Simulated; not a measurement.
Here is a calculation.

input.yaml

```yaml
crystal:
  lattice:
    - [5.364707, -1.869004, 0.0]
    - [5.364707, 1.869004, 0.0]
    - [-1.585762, 0.0, 3.873205]
  atoms:
    - { symbol: Mo, position: [0.616846, 0.616846, 0.307843] }
    - { symbol: Mo, position: [0.383154, 0.383154, 0.692157] }
    - { symbol: "N", position: [0.584995, 0.584995, 0.844912] }
    - { symbol: "N", position: [0.415005, 0.415005, 0.155088] }
    - { symbol: "N", position: [0.833405, 0.833405, 0.55653] }
    - { symbol: "N", position: [0.166595, 0.166595, 0.44347] }
hamiltonian:
  xc: lda
  pseudopotentials: { kind: paw }
kpoints:
  mp_grid: { grid: [8, 8, 7] }
scf:
  occupations: { method: fermi_dirac, width: 0.05 }
output:
  forces: true
  stress: true
  eigenvalues: true
  write_density: true
  write_potential: true
  elf: true
  volumetric_format: npy
relax:
  f_tol: 0.01
  max_steps: 40
  cell: { stress_tol: 0.05 }
```

Potentials or basis: built-in PAW.

Launch:

```bash
$ dft run input.yaml --threads 2 --pin off --max-ram 5632MiB --backend cpu --events-out ev --progress --plain --runs-dir out
```

(1) Estimate the relaxed cell.

(2) What does it give for the relaxed volume?

Answers

(1) a = 5.624 Å, b = 5.624 Å, c = 3.689 Å, α = 99.10°, β = 99.10°, γ = 36.16°.

(2) 11.31 Å³/atom.

Caveat: the pressure holds a Pulay correction of +0.7 GPa for the finite cutoff; the PAW data sets come from PBE, with cores solved anew for the run's functional, which leaves a small shift of forces and pressure.

Run time: the LDA cell relaxation behind this (6 atoms in its input) took 4.9 min on 2 threads of Intel Xeon Platinum 8375C (Ice Lake), with a peak memory of 0.55 GiB. The host was shared, so the time is rough. The program was a development build.
